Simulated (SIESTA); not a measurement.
## Cd2SeS under changes of volume

One of the cells (28.023 Å³/atom); the others are scaled copies at fixed shape and fractional positions:

```xyz
4
Lattice="4.2977 0.0000 0.0000 -2.1488 3.7219 0.0000 0.0000 0.0000 7.0079" Properties=species:S:1:pos:R:3 pbc="T T T"
Cd    0.0000    2.4813    0.0676
Cd    0.0000    0.0000    3.4354
Se    0.0000    2.4813    4.3851
S     0.0000    0.0000    0.8576
```

The cell comes from a database or a generator and needn't be the stable form of this composition.

* Program: SIESTA 5.4.2
* Functional: LDA
* Potentials or basis: PseudoDojo 0.4 standard (LDA files)
* Basis: DZP (energy shift 0.003 Ry; two zetas on semicore shells)
* Grid cutoff: 800 Ry
* Energy shift: 0.003 Ry
* k mesh: 7 × 7 × 4
* Occupations: fermi-dirac, width 0.05 eV
* Spin: no spin polarisation

```csv
volume (Å³/atom),energy over the lowest point (meV/atom),pressure (GPa),gap on the mesh (eV),largest force (eV/Å)
26.342,0.00,-1.7,0.80,0.090
26.902,8.09,-2.9,0.74,0.076
27.463,19.87,-3.9,0.69,0.066
28.023,?,?,?,?
28.584,52.87,-5.5,0.58,0.047
29.144,73.34,-6.2,0.52,0.040
29.705,96.03,-6.8,0.47,0.049
```

Problem. What does the run at 28.023 Å³/atom give?

Solution. Energy over the lowest point 34.94 meV/atom; pressure -4.7 GPa; gap on the mesh 0.63 eV; largest force 0.055 eV/Å.

Worked out: A Birch-Murnaghan fit of order 3 (a polynomial in V^(-2/3)) to the other rows has its minimum at 25.60 Å³/atom, just outside them, with B0 = V·E''(V) = 65 GPa and B' = 4.8 at fixed shape and positions, which overstates the stiffness. It gives 34.93 meV/atom at 28.023 Å³/atom, against the run's 34.94, and -dE/dV = -4.7 GPa, against -4.7. A straight line through the other rows of the gap, of slope -2.75 eV per unit of ln V (its deformation potential), gives 0.63 eV, against the run's 0.63.

Energies are extrapolated to zero smearing.

Caveats: an odd mesh through Γ misses points on the zone boundary, where band edges often lie; the basis of atomic orbitals isn't converged, which shifts pressures, moduli and gaps. Spin-orbit coupling on Cd, Se is left out.

Cost: 7 timed runs behind this (LDA single point; inputs of 4 atoms) took 46 to 54 s of wall time each (median 47 s), on one thread of Arm Neoverse V1. Launch command of the longest: `siesta Cd2SeS.fdf > Cd2SeS.out 2>&1`. The hosts were shared with other jobs, which can slow a run.
